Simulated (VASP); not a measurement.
# Cd (Fm-3m) in VASP: single point with vdW-DF

Aim: the single point of Cd with vdW-DF.

Program: VASP 6.6.1. These are calculated values, not measurements. Logs are shortened: lines on timing, memory, paths and dates and some standing lists are left out, and cuts for length are marked.

## 1. Starting point

It takes space group Fm-3m (No. 225, cubic). The conventional cell has a = 4.436 Å, b = 4.436 Å, c = 4.436 Å, α = 90.00°, β = 90.00°, γ = 90.00°. Cd (site symmetry m-3m) has 12 Cd at 3.14 Å as nearest neighbours.

This isn't the form of Cd at room conditions, which is hcp.

## 2. Single point, vdW-DF

INCAR reads:

```
PREC = Accurate
ENCUT = 520
EDIFF = 1E-6
ISMEAR = -1
SIGMA = 0.02
LREAL = On
LASPH = True
NELM = 100
ALGO = Normal
ISIF = 2
LWAVE = False
LCHARG = True
GGA = RE
LUSE_VDW = True
AGGAC = 0.0
LELF = True
LVHAR = True
NBANDS = 12
```

KPOINTS reads:

```
regular mesh
0
Gamma
  10 10 10
```

POSCAR reads:

```
Cd
1.0
    0.0000000000      2.2181497500      2.2181497500
    2.2181497500      0.0000000000      2.2181497500
    2.2181497500      2.2181497500      0.0000000000
Cd
1
Direct
    0.0000000000      0.0000000000      0.0000000000
```

Potentials or basis: VASP PAW PBE potentials, release 64 (Cd).

On the command line:

```
$ cat potpaw_PBE.64/Cd/POTCAR > POTCAR
$ mpirun -np 1 vasp_std > vasp.out
```

OUTCAR:

```text
PREC = Accurate
   ENCUT = 520
   EDIFF = 1E-6
   ISMEAR = -1
   LREAL = On
   LASPH = True
   NELM = 100
   ISIF = 2
   GGA = RE

 ion  position               nearest neighbor table
   1  0.000  0.000  0.000-

  LATTYP: Found a face centered cubic cell.
 ALAT       =     4.4362995000

  Lattice vectors:

 A1 = (   0.0000000000,   2.2181497500,   2.2181497500)
 A2 = (   2.2181497500,   0.0000000000,   2.2181497500)
 A3 = (   2.2181497500,   2.2181497500,   0.0000000000)

Analysis of symmetry for initial positions (statically):
=====================================================================
 Subroutine PRICEL returns:
 Original cell was already a primitive cell.

 Routine SETGRP: Setting up the symmetry group for a
 face centered cubic supercell.

 Subroutine GETGRP returns: Found 48 space group operations
 (whereof 48 operations were pure point group operations)
 out of a pool of 48 trial point group operations.

The static configuration has the point symmetry O_h .

Analysis of symmetry for dynamics (positions and initial velocities):
=====================================================================
 Subroutine PRICEL returns:
 Original cell was already a primitive cell.

 Routine SETGRP: Setting up the symmetry group for a
 face centered cubic supercell.

 Subroutine GETGRP returns: Found 48 space group operations
 (whereof 48 operations were pure point group operations)
 out of a pool of 48 trial point group operations.

The dynamic configuration has the point symmetry O_h .

 Subroutine INISYM returns: Found 48 space group operations
 (whereof 48 operations are pure point group operations),
 and found     1 'primitive' translations

----------------------------------------------------------------------------------------

                                     Primitive cell

  volume of cell :      21.8274

  direct lattice vectors                    reciprocal lattice vectors
     0.000000000  2.218149750  2.218149750    -0.225413095  0.225413095  0.225413095
     2.218149750  0.000000000  2.218149750     0.225413095 -0.225413095  0.225413095
     2.218149750  2.218149750  0.000000000     0.225413095  0.225413095 -0.225413095

  length of vectors
     3.136937460  3.136937460  3.136937460     0.390426933  0.390426933  0.390426933

  position of ions in fractional coordinates (direct lattice)
     0.000000000  0.000000000  0.000000000

  ion indices of the primitive-cell ions
   primitive index   ion index
                 1           1

----------------------------------------------------------------------------------------

 KPOINTS: regular mesh

Automatic generation of k-mesh.
 Grid dimensions read from file:
 generate k-points for:   10   10   10

 Generating k-lattice:

  Cartesian coordinates                     Fractional coordinates (reciprocal lattice)
    -0.022541309  0.022541309  0.022541309     0.100000000  0.000000000  0.000000000
     0.022541309 -0.022541309  0.022541309     0.000000000  0.100000000  0.000000000
     0.022541309  0.022541309 -0.022541309     0.000000000  0.000000000  0.100000000

  Length of vectors
     0.039042693  0.039042693  0.039042693

  Shift w.r.t. Gamma in fractional coordinates (k-lattice)
     0.000000000  0.000000000  0.000000000

 Subroutine IBZKPT returns following result:
 ===========================================

 Found     47 irreducible k-points:

 Following reciprocal coordinates:
            Coordinates               Weight
  0.000000  0.000000  0.000000      1.000000
  0.100000  0.000000  0.000000      8.000000
  0.200000  0.000000  0.000000      8.000000
  0.300000  0.000000  0.000000      8.000000
  0.400000  0.000000  0.000000      8.000000
  0.500000  0.000000  0.000000      4.000000
[... 16 lines left out ...]
  0.300000  0.300000  0.000000      6.000000
  0.400000  0.300000  0.000000     24.000000
 [... further k-points ...]
   k-points           NKPTS =     47   k-points in BZ     NKDIM =     47   number of bands    NBANDS=     12
   number of dos      NEDOS =    301   number of ions     NIONS =      1
   total plane-waves  NPLWV =  13824
   dimension x,y,z NGX =    24 NGY =   24 NGZ =   24
   dimension x,y,z NGXF=    48 NGYF=   48 NGZF=   48
   ions per type =               1
   NGX,Y,Z   is equivalent  to a cutoff of  12.72, 12.72, 12.72 a.u.
   NGXF,Y,Z  is equivalent  to a cutoff of  25.44, 25.44, 25.44 a.u.
 SYSTEM =  unknown system
   PREC   = accura    normal or accurate (medium, high low for compatibility)
   ISTART =      0    job   : 0-new  1-cont  2-samecut
   ICHARG =      2    charge: 1-file 2-atom 10-const
   ISPIN  =      1    spin polarized calculation?
   LNONCOLLINEAR =      F non collinear calculations
   LSORBIT =      F    spin-orbit coupling
   LASPH  =      T    aspherical Exc in radial PAW
   ENCUT  =  520.0 eV  38.22 Ry    6.18 a.u.   5.83  5.83  5.83*2*pi/ulx,y,z
   NELM   =    100;   NELMIN=  2; NELMDL= -5     # of ELM steps
   EDIFF  = 0.1E-05   stopping-criterion for ELM
   LREAL  =      T    real-space projection
   EDIFFG = 0.1E-04   stopping-criterion for IOM
   NSW    =      0    number of steps for IOM
   IBRION =     -1    ionic relax: 0-MD 1-quasi-New 2-CG
   NFREE  =      0    steps in history (QN), initial steepest desc. (CG)
   ISIF   =      2    stress and relaxation
   ISYM   =      2    0-nonsym 1-usesym 2-fastsym
   POTIM  = 0.5000    time-step for ionic-motion
   TEBEG  =    0.0;   TEEND  =   0.0 temperature during run
   PSTRESS=    0.0 pullay stress
   NELECT =      12.0000    total number of electrons
   NUPDOWN=      -1.0000    fix difference up-down
   EMIN   =  10.00;   EMAX   =-10.00  energy-range for DOS
   EFERMI =   0.00;   METHOD = LEGACY
   ISMEAR =    -1;   SIGMA  =   0.02  broadening in eV -4-tet -1-fermi 0-gaus
   EFERMI_NEDOS =   21; number of points for ismear=-14 and -15
   IALGO  =     38    algorithm
   IMIX   =      4    mixing-type and parameters
     AMIX     =   0.40;   BMIX     =  1.00
     AMIX_MAG =   1.60;   BMIX_MAG =  1.00
  volume/ion in A,a.u.               =      21.83       147.30
  Fermi-wavevector in a.u.,A,eV,Ry     =   1.341120  2.534350 24.471486  1.798604
  Thomas-Fermi vector in A             =   2.469379
   LORBIT       =      0    0 simple, 1 ext, 2 COOP (PROOUT), +10 PAW based schemes
   GGA     = RE    functional components
   LHFCALC =     F    Hartree Fock is set to
   AEXX    =    0.0000 exact exchange contribution
   IVDW_NL    =     1    kernel type
   BPARAM     = 6.3000
   IVDW    =     0    specifies the selected vdW correction
   LEPSILON=     F    determine dielectric tensor
   LRPA    =     F    only Hartree local field effects (RPA)
 non-spin polarized calculation
  energy-cutoff  :      520.00
  volume of cell :       21.83
 maximum number of plane-waves:       609
   NGX = 11   NGY = 11   NGZ = 11

 number of electron      12.0000003 magnetization

 Free energy of the ion-electron system (eV)
  ---------------------------------------------------
  ext. energy  EPLUGINS =         0.00000000
  ---------------------------------------------------
  free energy    TOTEN  =         4.07367963 eV

  energy without entropy =        4.07417672  energy(sigma->0) =        4.07392818

 E-fermi :   2.7456     XC(G=0): -10.8076

 val. band max:        2.7140525525   @ k =  -0.4000   0.2000   0.0000
 cond. band min:       2.8446642468   @ k =  -0.3000   0.4000   0.1000
 fundamental gap:      0.1306116942
 Fermi energy:         2.7456193232

 k-point     1 :       0.0000    0.0000    0.0000
  band No.  band energies     occupation
      1      -6.1490      2.00000
      2      -6.0736      2.00000
      3      -6.0736      2.00000
      4      -6.0736      2.00000
      5      -5.6411      2.00000
      6      -5.6411      2.00000
      7      17.0667      0.00000
      8      17.5889      0.00000
      9      17.5889      0.00000
     10      17.5889      0.00000
     11      21.1623      0.00000
     12      21.1623      0.00000

 k-point     2 :       0.1000    0.0000    0.0000
  band No.  band energies     occupation
      1      -6.1328      2.00000
      2      -6.0354      2.00000
      3      -6.0354      2.00000
      4      -5.8526      2.00000
      5      -5.6484      2.00000
      6      -5.6484      2.00000
      7      14.7195      0.00000
      8      17.2030      0.00000
      9      17.2030      0.00000
     10      17.2063      0.00000
     11      21.8516      0.00000
     12      21.8524      0.00000

 k-point     3 :       0.2000    0.0000    0.0000
  band No.  band energies     occupation
      1      -6.2616      2.00000
      2      -5.9788      2.00000
      3      -5.9788      2.00000
      4      -5.6208      2.00000
      5      -5.6208      2.00000
      6      -4.9954      2.00000
      7      10.8456      0.00000
      8      16.4803      0.00000
      9      16.4803      0.00000
     10      17.1475      0.00000
     11      21.2398      0.00000
     12      21.8473      0.00000

 k-point     4 :       0.3000    0.0000    0.0000
  band No.  band energies     occupation
      1      -6.4175      2.00000
      2      -5.9993      2.00000
      3      -5.9993      2.00000
      4      -5.4878      2.00000
      5      -5.4878      2.00000
      6      -3.5801      2.00000
      7       7.1515      0.00000
      8      15.7947      0.00000
      9      15.7947      0.00000
     10      16.7996      0.00000
     11      20.4460      0.00000
     12      20.4460      0.00000

 k-point     5 :       0.4000    0.0000    0.0000
  band No.  band energies     occupation
      1      -6.5400      2.00000
      2      -6.0503      2.00000
      3      -6.0503      2.00000
      4      -5.3384      2.00000
      5      -5.3384      2.00000
      6      -1.6341      2.00000
      7       3.8089      0.00000
      8      15.2936      0.00000
      9      15.2936      0.00000
     10      16.3871      0.00000
     11      19.5905      0.00000
     12      19.5905      0.00000
[... 228 lines left out ...]
      1      -6.2567      2.00000
      2      -6.1099      2.00000
      3      -5.8279      2.00000
      4      -5.6465      2.00000
      5      -5.5391      2.00000
      6      -1.2963      2.00000
      7       5.7420      0.00000
      8       9.0265      0.00000
      9      14.6094      0.00000
     10      16.0792      0.00000
     11      21.6452      0.00000
     12      22.0545      0.00000

 k-point    22 :      -0.2000    0.2000    0.0000
  band No.  band energies     occupation
      1      -6.1741      2.00000
      2      -6.0942      2.00000
      3      -5.7839      2.00000
      4      -5.7454      2.00000
      5      -5.6567      2.00000
      6      -3.0342      2.00000
      7       9.0429      0.00000
      8       9.2756      0.00000
      9      16.4437      0.00000
     10      17.2496      0.00000
     11      20.3065      0.00000
     12      21.6874      0.00000

 k-point    23 :       0.3000    0.3000    0.0000
  band No.  band energies     occupation
      1      -6.4833      2.00000
      2      -6.3042      2.00000
      3      -5.5253      2.00000
      4      -5.5253      2.00000
      5      -5.4204      2.00000
      6      -2.8231      2.00000
      7      11.0267      0.00000
      8      11.3175      0.00000
      9      11.3175      0.00000
     10      14.5763      0.00000
     11      14.5937      0.00000
     12      27.8223      0.00000

 k-point    24 :       0.4000    0.3000    0.0000
  band No.  band energies     occupation
      1      -6.5308      2.00000
      2      -6.3843      2.00000
      3      -5.5086      2.00000
      4      -5.4773      2.00000
      5      -5.2972      2.00000
      6      -1.4472      2.00000
      7       8.4060      0.00000
      8       9.4644      0.00000
      9      10.7471      0.00000
     10      14.3761      0.00000
     11      16.2007      0.00000
     12      27.0942      0.00000

 [... further k-points ...]

------------------------ aborting loop because EDIFF is reached ----------------------------------------

  FORCE on cell =-STRESS in cart. coord.  units (eV):
  Direction    XX          YY          ZZ          XY          YZ          ZX
  --------------------------------------------------------------------------------------
  -------------------------------------------------------------------------------------
  Total        5.4850461      5.4850461      5.4850461      0.0000000      0.0000000      0.0000000
  in kB      402.6134510    402.6134510    402.6134510      0.0000000      0.0000000      0.0000000
  external PRESSURE =     402.6134510 kB  Pullay stress =       0.0000000 kB

 VOLUME and BASIS-vectors are now :
 -----------------------------------------------------------------------------
  energy-cutoff  :      520.00
  volume of cell :       21.83
      direct lattice vectors                 reciprocal lattice vectors
     0.000000000  2.218149750  2.218149750    -0.225413095  0.225413095  0.225413095
     2.218149750  0.000000000  2.218149750     0.225413095 -0.225413095  0.225413095
     2.218149750  2.218149750  0.000000000     0.225413095  0.225413095 -0.225413095

 POSITION                                       TOTAL-FORCE (eV/Angst)
 -----------------------------------------------------------------------------------
      0.00000      0.00000      0.00000         0.000000      0.000000      0.000000
 -----------------------------------------------------------------------------------
    total drift:                               -0.000000      0.000000     -0.000000

  FREE ENERGIE OF THE ION-ELECTRON SYSTEM (eV)
  ---------------------------------------------------
  free  energy   TOTEN  =         4.0736796339 eV

  energy  without entropy=        4.0741767169  energy(sigma->0) =        4.07392818

Total vdW correction in eV:      2.4695996
```

Run time: 17 s. Hardware: 1 thread of Intel Xeon 6975P-C (Granite Rapids), shared host; peak memory 0.26 GiB.

These settings aren't checked as converged (typed here: LREAL = On; ISMEAR = -1; SIGMA = 0.02): the numbers below hold their error.

What came out:

* Free energy: 4.0737 eV
* Pressure: 40.3 GPa
* Band gap on the k mesh: none (metal or under the smearing width)

Caveat: the pressure on the cell as given is tens of GPa; the PAW data sets were made with another functional, which shifts forces and pressure a little.

## 3. For comparison

An earlier run on the cell as given: functional PBE; potentials or basis VASP PAW PBE potentials, release 64 (Cd); cutoff 520 eV; k mesh 10 × 10 × 10; occupations fermi-dirac, width 0.05 eV; no spin polarisation.

* Pressure: 2.6 GPa
* Band gap on the k mesh: none (metal or under the smearing width)
